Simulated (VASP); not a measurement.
# SrVO3 (Pm-3m) in VASP: further runs

One crystal, SrVO3, is run at these levels: PBE; tasks: single point, relaxation of cell and atoms.

All numbers are computed with VASP 6.6.1; they aren't measurements. Logs are shortened: lines on timing, memory, paths and dates and some standing lists are left out, and cuts for length are marked.

## Step 1: The crystal as given

It takes space group Pm-3m (No. 221, cubic). The conventional cell has a = 3.744 Å, b = 3.744 Å, c = 3.744 Å, α = 90.00°, β = 90.00°, γ = 90.00°. Sr (site symmetry m-3m) is surrounded by 12 O at 2.65 Å. V (site symmetry m-3m) has 6 O at 1.87 Å as nearest neighbours. O (site symmetry 4/mmm) has 2 V at 1.87 Å as nearest neighbours.

## Step 2: Single point, PBE

Contents of INCAR:

```
SYSTEM = SrVO3
PREC = Accurate
ENCUT = 520
EDIFF = 1E-7
ISMEAR = -1
SIGMA = 0.1
LREAL = .FALSE.
LASPH = .TRUE.
NELM = 100
ALGO = Normal
ISIF = 2
LWAVE = .FALSE.
LCHARG = .FALSE.
GGA = PE
NBANDS = 28
```

Contents of KPOINTS:

```
regular mesh
0
G
  9 9 9
  0 0 0
```

Contents of POSCAR:

```
SrVO3
1.0
    3.7441996966      0.0000000000      0.0000000000
    0.0000000000      3.7441996966      0.0000000000
    0.0000000000      0.0000000000      3.7441996966
Sr V O
1 1 3
Direct
    0.5000000000      0.5000000000      0.5000000000
    0.0000000000      0.0000000000      0.0000000000
    0.5000000000      0.0000000000      0.0000000000
    0.0000000000      0.5000000000      0.0000000000
    0.0000000000      0.0000000000      0.5000000000
```

Potentials or basis: VASP PAW PBE potentials, release 64 (Sr_sv, V_sv, O).

Launch:

```console
$ cat potpaw_PBE.64/Sr_sv/POTCAR potpaw_PBE.64/V_sv/POTCAR potpaw_PBE.64/O/POTCAR > POTCAR
$ mpirun -np 1 vasp_std > vasp.out
```

OUTCAR:

```text
SYSTEM = SrVO3
   PREC = Accurate
   ENCUT = 520
   EDIFF = 1E-7
   ISMEAR = -1
   LREAL = .FALSE.
   LASPH = .TRUE.
   NELM = 100
   ISIF = 2
   GGA = PE

 ion  position               nearest neighbor table
   1  0.500  0.500  0.500-   3 2.65   4 2.65   5 2.65   3 2.65   4 2.65   3 2.65   5 2.65   3 2.65
                             4 2.65   5 2.65   4 2.65   5 2.65   2 3.24   2 3.24   2 3.24   2 3.24
   2  0.000  0.000  0.000-   3 1.87   4 1.87   5 1.87   5 1.87   4 1.87   3 1.87   1 3.24   1 3.24
                             1 3.24   1 3.24   1 3.24   1 3.24   1 3.24   1 3.24
   3  0.500  0.000  0.000-   2 1.87   2 1.87   1 2.65   1 2.65   1 2.65   1 2.65
   4  0.000  0.500  0.000-   2 1.87   2 1.87   1 2.65   1 2.65   1 2.65   1 2.65
   5  0.000  0.000  0.500-   2 1.87   2 1.87   1 2.65   1 2.65   1 2.65   1 2.65

  LATTYP: Found a simple cubic cell.
 ALAT       =     3.7441996966

  Lattice vectors:

 A1 = (   3.7441996966,   0.0000000000,   0.0000000000)
 A2 = (   0.0000000000,   3.7441996966,   0.0000000000)
 A3 = (   0.0000000000,   0.0000000000,   3.7441996966)

Analysis of symmetry for initial positions (statically):
=====================================================================
 Subroutine PRICEL returns:
 Original cell was already a primitive cell.

 Routine SETGRP: Setting up the symmetry group for a
 simple cubic supercell.

 Subroutine GETGRP returns: Found 48 space group operations
 (whereof 48 operations were pure point group operations)
 out of a pool of 48 trial point group operations.

The static configuration has the point symmetry O_h .

Analysis of symmetry for dynamics (positions and initial velocities):
=====================================================================
 Subroutine PRICEL returns:
 Original cell was already a primitive cell.

 Routine SETGRP: Setting up the symmetry group for a
 simple cubic supercell.

 Subroutine GETGRP returns: Found 48 space group operations
 (whereof 48 operations were pure point group operations)
 out of a pool of 48 trial point group operations.

The dynamic configuration has the point symmetry O_h .

 Subroutine INISYM returns: Found 48 space group operations
 (whereof 48 operations are pure point group operations),
 and found     1 'primitive' translations

----------------------------------------------------------------------------------------

                                     Primitive cell

  volume of cell :      52.4901

  direct lattice vectors                    reciprocal lattice vectors
     3.744199697  0.000000000  0.000000000     0.267079772  0.000000000  0.000000000
     0.000000000  3.744199697  0.000000000     0.000000000  0.267079772  0.000000000
     0.000000000  0.000000000  3.744199697     0.000000000  0.000000000  0.267079772

  length of vectors
     3.744199697  3.744199697  3.744199697     0.267079772  0.267079772  0.267079772

  position of ions in fractional coordinates (direct lattice)
     0.500000000  0.500000000  0.500000000
     0.000000000  0.000000000  0.000000000
     0.500000000  0.000000000  0.000000000
     0.000000000  0.500000000  0.000000000
     0.000000000  0.000000000  0.500000000

  ion indices of the primitive-cell ions
   primitive index   ion index
                 1           1
                 2           2
                 3           3
                 4           4
                 5           5

----------------------------------------------------------------------------------------

 KPOINTS: regular mesh

Automatic generation of k-mesh.
 Grid dimensions read from file:
 generate k-points for:    9    9    9

 Generating k-lattice:

  Cartesian coordinates                     Fractional coordinates (reciprocal lattice)
     0.029675530  0.000000000  0.000000000     0.111111111  0.000000000  0.000000000
     0.000000000  0.029675530  0.000000000     0.000000000  0.111111111  0.000000000
     0.000000000  0.000000000  0.029675530     0.000000000  0.000000000  0.111111111

  Length of vectors
     0.029675530  0.029675530  0.029675530

  Shift w.r.t. Gamma in fractional coordinates (k-lattice)
     0.000000000  0.000000000  0.000000000

 Subroutine IBZKPT returns following result:
 ===========================================

 Found     35 irreducible k-points:

 Following reciprocal coordinates:
            Coordinates               Weight
  0.000000  0.000000  0.000000      1.000000
  0.111111  0.000000  0.000000      6.000000
  0.222222  0.000000  0.000000      6.000000
  0.333333  0.000000  0.000000      6.000000
  0.444444  0.000000  0.000000      6.000000
  0.111111  0.111111  0.000000     12.000000
[... 16 lines left out ...]
  0.333333  0.333333  0.111111     24.000000
  0.444444  0.333333  0.111111     48.000000
 [... further k-points ...]
   k-points           NKPTS =     35   k-points in BZ     NKDIM =     35   number of bands    NBANDS=     28
   number of dos      NEDOS =    301   number of ions     NIONS =      5
   total plane-waves  NPLWV =  21952
   dimension x,y,z NGX =    28 NGY =   28 NGZ =   28
   dimension x,y,z NGXF=    56 NGYF=   56 NGZF=   56
   ions per type =               1   1   3
   NGX,Y,Z   is equivalent  to a cutoff of  12.43, 12.43, 12.43 a.u.
   NGXF,Y,Z  is equivalent  to a cutoff of  24.86, 24.86, 24.86 a.u.
 SYSTEM =  SrVO3
   PREC   = accura    normal or accurate (medium, high low for compatibility)
   ISTART =      0    job   : 0-new  1-cont  2-samecut
   ICHARG =      2    charge: 1-file 2-atom 10-const
   ISPIN  =      1    spin polarized calculation?
   LNONCOLLINEAR =      F non collinear calculations
   LSORBIT =      F    spin-orbit coupling
   LASPH  =      T    aspherical Exc in radial PAW
   ENCUT  =  520.0 eV  38.22 Ry    6.18 a.u.   6.96  6.96  6.96*2*pi/ulx,y,z
   NELM   =    100;   NELMIN=  2; NELMDL= -5     # of ELM steps
   EDIFF  = 0.1E-06   stopping-criterion for ELM
   LREAL  =      F    real-space projection
   EDIFFG = 0.1E-05   stopping-criterion for IOM
   NSW    =      0    number of steps for IOM
   IBRION =     -1    ionic relax: 0-MD 1-quasi-New 2-CG
   NFREE  =      0    steps in history (QN), initial steepest desc. (CG)
   ISIF   =      2    stress and relaxation
   ISYM   =      2    0-nonsym 1-usesym 2-fastsym
   POTIM  = 0.5000    time-step for ionic-motion
   TEBEG  =    0.0;   TEEND  =   0.0 temperature during run
   PSTRESS=    0.0 pullay stress
   NELECT =      41.0000    total number of electrons
   NUPDOWN=      -1.0000    fix difference up-down
   EMIN   =  10.00;   EMAX   =-10.00  energy-range for DOS
   EFERMI =   0.00;   METHOD = LEGACY
   ISMEAR =    -1;   SIGMA  =   0.10  broadening in eV -4-tet -1-fermi 0-gaus
   EFERMI_NEDOS =   21; number of points for ismear=-14 and -15
   IALGO  =     38    algorithm
   IMIX   =      4    mixing-type and parameters
     AMIX     =   0.40;   BMIX     =  1.00
     AMIX_MAG =   1.60;   BMIX_MAG =  1.00
  volume/ion in A,a.u.               =      10.50        70.84
  Fermi-wavevector in a.u.,A,eV,Ry     =   1.507684  2.849110 30.927570  2.273112
  Thomas-Fermi vector in A             =   2.618238
   LORBIT       =      0    0 simple, 1 ext, 2 COOP (PROOUT), +10 PAW based schemes
   GGA     = PE    functional components
   LHFCALC =     F    Hartree Fock is set to
   AEXX    =    0.0000 exact exchange contribution
   IVDW    =     0    specifies the selected vdW correction
   LEPSILON=     F    determine dielectric tensor
   LRPA    =     F    only Hartree local field effects (RPA)
 non-spin polarized calculation
  energy-cutoff  :      520.00
  volume of cell :       52.49
 maximum number of plane-waves:      1426
 NGX is ok and might be reduce to    28
   NGX = 13   NGY = 13   NGZ = 13

 number of electron      40.9999972 magnetization

 Free energy of the ion-electron system (eV)
  ---------------------------------------------------
  ext. energy  EPLUGINS =         0.00000000
  ---------------------------------------------------
  free energy    TOTEN  =       -38.97916345 eV

  energy without entropy =      -38.91867279  energy(sigma->0) =      -38.94891812

 E-fermi :   7.2196     XC(G=0): -11.9983

 val. band max:        7.2149997326   @ k =   0.3333   0.2222   0.0000
 cond. band min:       7.2318376290   @ k =   0.2222   0.2222   0.1111
 fundamental gap:      0.0168378964
 Fermi energy:         7.2196307569

 k-point     1 :       0.0000    0.0000    0.0000
  band No.  band energies     occupation
      1     -58.6309      2.00000
      2     -32.5135      2.00000
      3     -32.5135      2.00000
      4     -32.5135      2.00000
      5     -27.3608      2.00000
      6     -13.1038      2.00000
[... 20 lines left out ...]
     27      10.6317      0.00000
     28      12.5065      0.00000

 k-point     2 :       0.1111    0.0000    0.0000
  band No.  band energies     occupation
      1     -58.6308      2.00000
      2     -32.5198      2.00000
      3     -32.5132      2.00000
      4     -32.5132      2.00000
      5     -27.3550      2.00000
      6     -13.1094      2.00000
[... 20 lines left out ...]
     27      10.8872      0.00000
     28      12.8134      0.00000

 k-point     3 :       0.2222    0.0000    0.0000
  band No.  band energies     occupation
      1     -58.6304      2.00000
      2     -32.5354      2.00000
      3     -32.5125      2.00000
      4     -32.5125      2.00000
      5     -27.3405      2.00000
      6     -13.1615      2.00000
[... 20 lines left out ...]
     27      11.5302      0.00000
     28      13.6484      0.00000

 k-point     4 :       0.3333    0.0000    0.0000
  band No.  band energies     occupation
      1     -58.6301      2.00000
      2     -32.5531      2.00000
      3     -32.5117      2.00000
      4     -32.5117      2.00000
      5     -27.3238      2.00000
      6     -13.2685      2.00000
[... 578 lines left out ...]
     27      13.6794      0.00000
     28      14.3387      0.00000

 k-point    23 :       0.3333    0.3333    0.1111
  band No.  band energies     occupation
      1     -58.6290      2.00000
      2     -32.5501      2.00000
      3     -32.5492      2.00000
      4     -32.5158      2.00000
      5     -27.2926      2.00000
      6     -12.7748      2.00000
[... 20 lines left out ...]
     27      13.9488      0.00000
     28      14.0152      0.00000

 k-point    24 :       0.4444    0.3333    0.1111
  band No.  band energies     occupation
      1     -58.6288      2.00000
      2     -32.5608      2.00000
      3     -32.5488      2.00000
      4     -32.5152      2.00000
      5     -27.2846      2.00000
      6     -12.6725      2.00000
[... 20 lines left out ...]
     27      13.9293      0.00000
     28      14.3565      0.00000

 [... further k-points ...]
[... 5 lines left out ...]
  --------------------------------------------------------------------------------------
  -------------------------------------------------------------------------------------
  Total        6.9381022      6.9381022      6.9381022     -0.0000000      0.0000000      0.0000000
  in kB      211.7747917    211.7747917    211.7747917     -0.0000000      0.0000000      0.0000000
  external PRESSURE =     211.7747917 kB  Pullay stress =       0.0000000 kB

 VOLUME and BASIS-vectors are now :
 -----------------------------------------------------------------------------
  energy-cutoff  :      520.00
  volume of cell :       52.49
      direct lattice vectors                 reciprocal lattice vectors
     3.744199697  0.000000000  0.000000000     0.267079772  0.000000000  0.000000000
     0.000000000  3.744199697  0.000000000     0.000000000  0.267079772  0.000000000
     0.000000000  0.000000000  3.744199697     0.000000000  0.000000000  0.267079772

 POSITION                                       TOTAL-FORCE (eV/Angst)
 -----------------------------------------------------------------------------------
      1.87210      1.87210      1.87210         0.000000      0.000000      0.000000
      0.00000      0.00000      0.00000         0.000000      0.000000      0.000000
      1.87210      0.00000      0.00000         0.000000      0.000000      0.000000
      0.00000      1.87210      0.00000         0.000000      0.000000      0.000000
      0.00000      0.00000      1.87210         0.000000      0.000000      0.000000
 -----------------------------------------------------------------------------------
    total drift:                               -0.000000      0.000000     -0.000000

  FREE ENERGIE OF THE ION-ELECTRON SYSTEM (eV)
  ---------------------------------------------------
  free  energy   TOTEN  =       -38.9791634515 eV

  energy  without entropy=      -38.9186727854  energy(sigma->0) =      -38.94891812
```

Run time: 41 s. Hardware: 1 thread of Intel Xeon Platinum 8259CL at 2.50GHz (Skylake/Cascade Lake), shared host; peak memory 0.19 GiB.

What came out:

```yaml
Free_energy: -38.9792 eV
Pressure: 21.2 GPa
Band_gap_on_the_k_mesh: none (metal or under the smearing width)
```

Caveat: so large a pressure means that the cell lies far from this level's equilibrium, or that cutoff or potentials fall short; an odd number of electrons without spin polarisation forces a metal; a magnetic or distorted state may lie lower; the run has no spin polarisation; semilocal functionals often make such compounds metallic where correlation or magnetic order opens a gap, which also shifts bond lengths. With open d or f shells a metallic result of PBE can be an artefact of self-interaction; +U or a hybrid may open a gap.

## Step 3: Relaxation of cell and atoms, PBE, target pressure 20 GPa, at which the enthalpy is minimised

This run uses another cell than the first one, of 11.31 Å³/atom, 1.077 times its volume.

Contents of INCAR:

```
SYSTEM = SrVO3
PREC = Accurate ; ENCUT = 600
EDIFF = 1E-6 ; ISMEAR = -1
SIGMA = 0.1 ; LREAL = .FALSE.
LASPH = .TRUE. ; NELM = 100
ALGO = Fast ; ISIF = 3
LWAVE = .FALSE. ; LCHARG = .FALSE.
GGA = PE ; IBRION = 2
NSW = 80 ; EDIFFG = -0.01
PSTRESS = 200.0
```

KPOINTS is that of step 2.

POSCAR: that of step 2 with these lines changed.

```diff
@@ -2,5 +2,5 @@
 1.0
-    3.7441996966      0.0000000000      0.0000000000
-    0.0000000000      3.7441996966      0.0000000000
-    0.0000000000      0.0000000000      3.7441996966
+    3.8378340000      0.0000000000      0.0000000000
+    0.0000000000      3.8378340000      0.0000000000
+    0.0000000000      0.0000000000      3.8378340000
 Sr V O
```

Potentials or basis: VASP PAW PBE potentials, release 64 (Sr_sv, V_sv, O).

Launch:

```console
$ cat potpaw_PBE.64/Sr_sv/POTCAR potpaw_PBE.64/V_sv/POTCAR potpaw_PBE.64/O/POTCAR > POTCAR
$ mpirun -np 1 vasp_std > vasp.out
```

Run time: 3 min. Hardware: 1 thread of Intel Xeon Platinum 8259CL at 2.50GHz (Skylake/Cascade Lake), shared host; peak memory 0.23 GiB.

Results (log left out):

| Item | Value |
| --- | --- |
| Free energy | -39.0225 eV |
| Relaxed volume | 10.54 Å³/atom |
| Relaxed cell | a = 3.749 Å, b = 3.749 Å, c = 3.749 Å, α = 90.00°, β = 90.00°, γ = 90.00° |
| Space group after relaxing (to 0.05 Å) | Pm-3m (No. 221) |
| Energy change on relaxing (the enthalpy is what falls) | +54.6 meV/atom |
| Ionic steps | 4 |
| Pressure after relaxing | 19.9 GPa |
| Band gap on the k mesh | none (metal or under the smearing width) |

The path:
```
step  energy change (eV)  largest force (eV/Å)  pressure (GPa)  volume (Å³)
   1              0.0000                0.0000            3.78        56.53
   2              1.3610                0.0000           52.23        47.67
   3              0.2617                0.0000           19.48        52.77
   4              0.2731                0.0000           19.90        52.68
```

Final structure:
```
Sr V O
1.0
     3.74862    0.00000    0.00000
     0.00000    3.74862    0.00000
     0.00000    0.00000    3.74862
Sr V O
1 1 3
Direct
  0.50000 0.50000 0.50000
  0.00000 0.00000 0.00000
  0.50000 0.00000 0.00000
  0.00000 0.50000 0.00000
  0.00000 0.00000 0.50000
```

Levels at points of the mesh, in eV from the Fermi level:
| k point | band 17 | band 18 | band 19 | band 20 | band 21 | band 22 | band 23 | band 24 |
| --- | --- | --- | --- | --- | --- | --- | --- | --- |
| (0.00, 0.00, 0.00) | -3.61 | -2.60 | -2.60 | -2.60 | -1.10 | -1.10 | -1.10 | 1.50 |

Caveat: the cell is relaxed towards a set pressure, so the enthalpy falls and the energy may rise; an odd number of electrons without spin polarisation forces a metal; a magnetic or distorted state may lie lower; the run has no spin polarisation; semilocal functionals often make such compounds metallic where correlation or magnetic order opens a gap, which also shifts bond lengths. With open d or f shells a metallic result of PBE can be an artefact of self-interaction; +U or a hybrid may open a gap.
